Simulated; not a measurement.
**EuAl2Ge2 (P-3m1): equation of state**

One table from this session's results is given with a row withheld; the runs are named, their logs left out.

Program: an electronic-structure code. Level of theory: DFT PBE+U (U_eff = 6 eV on Eu 4f), scalar-relativistic, plane waves, PAW. These are calculated values, not measurements.

2 further runs of the same task are left out: 2 that didn't finish. Runs told in other sessions of the task aren't counted.

### The system as given

The structure is trigonal, space group P-3m1 (No. 164). The conventional cell has a = 4.254 Å, b = 4.254 Å, c = 7.328 Å, α = 90.00°, β = 90.00°, γ = 120.00°. Eu (site symmetry -3m) is surrounded by 6 Ge at 3.14 Å. Around Al (site symmetry 3m) lie 4 Ge at 2.57 to 2.64 Å. Ge (site symmetry 3m) is surrounded by 4 Al at 2.57 to 2.64 Å and 3 Eu at 3.14 Å.

Structure file:

```cif
data_structure
_symmetry_space_group_name_H-M 'P 1'
_symmetry_Int_Tables_number 1
_cell_length_a 4.2537
_cell_length_b 4.2537
_cell_length_c 7.3277
_cell_angle_alpha 90.000
_cell_angle_beta 90.000
_cell_angle_gamma 120.000
_cell_volume 114.83
loop_
_atom_site_label
_atom_site_type_symbol
_atom_site_fract_x
_atom_site_fract_y
_atom_site_fract_z
_atom_site_occupancy
Eu1 Eu 0.00000 0.00000 0.00000 1
Al1 Al 0.33333 0.66667 0.62761 1
Al2 Al 0.66667 0.33333 0.37239 1
Ge1 Ge 0.33333 0.66667 0.26726 1
Ge2 Ge 0.66667 0.33333 0.73274 1
```

This cell comes from an earlier session at PBE+U (U_eff = 6 eV on Eu 4f): 22.965 Å³/atom at 0.00 GPa, on a 8×8×4 mesh.

Volume factors to run: 0.980, 1.020, 0.960, 1.040, 1.070, 1.100, 0.945.

Set-up of the first run:

input.yaml reads:

```yaml
crystal:
  lattice:
    - [4.2251742608, 0.0, 0.0]
    - [-2.1125871304, 3.6591082453, 0.0]
    - [0.0, 0.0, 7.2785607694]
  atoms:
    - { symbol: Eu, position: [0.0, 0.0, 0.0], spin: 7.59 }
    - { symbol: Al, position: [0.3333333333, 0.6666666667, 0.6276069882] }
    - { symbol: Al, position: [0.6666666667, 0.3333333333, 0.3723930118] }
    - { symbol: Ge, position: [0.3333333333, 0.6666666667, 0.2672599064] }
    - { symbol: Ge, position: [0.6666666667, 0.3333333333, 0.7327400936] }
basis:
  ecutwfc: 420
  ecutrho_ratio: 4
kpoints:
  mp_grid: { grid: [8, 8, 4] }
hamiltonian:
  xc: pbe
  hubbard:
    sites:
      - { species: Eu, l: f, u_eff: 6.0, starting_ns: start.occupation_matrices }
    ns_hold: { iters: 6 }
scf:
  occupations: { method: gaussian, width: 0.05 }
  lower_state_search: "off"
output:
  forces: true
  stress: true
  eigenvalues: true
  populations: true
magnetization:
  spin_polarized: true
relax:
  f_tol: 0.01
  max_steps: 40
  cell: { stress_tol: 0.1, fix: [volume] }
```

The open shells start from the occupation matrices of the run at the neighbouring geometry (file start.occupation_matrices).

Started as:

```bash
$ dft run input.yaml --threads 4 --pin off --max-ram 7168MiB --backend cpu --events-out ev --progress --plain --runs-dir out
```

Among the steps run: Scaling the volume by 0.980; Volume × 1.020; Scaling the volume by 0.960; Scaling the volume by 1.040; Scaling the volume by 1.070; Volume × 1.100; Scaling the volume by 0.945.

One table of the session follows, with a row left open; its other results are not shown here.

It belongs to the step «The fit». 

| volume (Å³/atom) | energy (meV/atom) | pressure (GPa) | moment of atom 1 (μB) |
| --- | --- | --- | --- |
| 21.702 | 13.05 | 3.44 | 6.88 |
| 22.047 | 6.73 | 2.42 | 6.88 |
| 22.506 | ? | ? | ? |
| 22.965 | 0.00 | 0.00 | 6.90 |
| 23.424 | 1.47 | -0.99 | 6.91 |
| 23.884 | 5.56 | -1.87 | 6.91 |
| 24.573 | 16.32 | -3.09 | 6.92 |
| 25.262 | 31.94 | -4.14 | 6.93 |

Estimate the missing values for volume (Å³/atom) = 22.506.

Worked estimate for «energy (meV/atom)». A straight line through the neighbours (22.047, 6.73) and (22.965, 0.00) gives 6.73 + (0.00 − 6.73) × (22.506 − 22.047) / (22.965 − 22.047) = 3.37; a parabola fitted to 4 rows on both sides gives 1.68.

The run gave: energy (meV/atom): 1.61; pressure (GPa): 1.15; moment of atom 1 (μB): 6.89. In «energy (meV/atom)» the line misses by +1.76 and the parabola by +0.07.

Caveats from the session: Warnings in the runs' records: filled band counts differ across k points, stability check not made.

Time and hardware: 8 of the runs behind this (inputs of 5 atoms) took 14 to 29 s of wall time each (median 19 s), on 4 threads of Intel Xeon Platinum 8488C (Sapphire Rapids). The hosts were shared with other jobs. The program was a development build.
